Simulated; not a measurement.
## Ni$_{3}$Se$_{2}$: computed properties

Method: DFT r2SCAN, scalar-relativistic, plane waves, PAW.

Settings: cutoff 500 eV, Γ-centred mesh 9×9×9 on the computed 5-atom cell, Gaussian smearing of 0.10 eV; no spin polarisation.

The structure is relaxed at this level of theory with its symmetry kept. Whether it is the stable form of this composition wasn't checked.

The structure is trigonal, space group R32 (No. 155). The conventional cell has a = 5.978 Å, b = 5.978 Å, c = 7.204 Å, α = 90.00°, β = 90.00°, γ = 120.00°. Around Ni (site symmetry 2) lie 4 Se at 2.36 to 2.37 Å and 4 Ni at 2.56 Å. Around Se (site symmetry 3) lie 6 Ni at 2.36 to 2.37 Å.

| Item | Value |
| --- | --- |
| Volume per atom | 14.86 Å³ |
| Formation energy from the elements' standard states (uncorrected) | -0.289 eV/atom |
| Generalised Kohn–Sham band gap | none (metal) |
| Density of states at the Fermi level | 2.15 states/eV per cell |
| Löwdin character within 0.5 eV of the Fermi level | Ni 3d 68 %, Se 4p 25 % |
| Bader charges (e) | Ni (3 in the cell) 0.28, Se (2 in the cell) -0.42 |

A ferromagnetic start lost its moments in a first run, so spin was left out; other magnetic orders weren't tried.

Cost: 1 run of about 6.9 core-minutes, on Arm Neoverse V1 (shared hosts).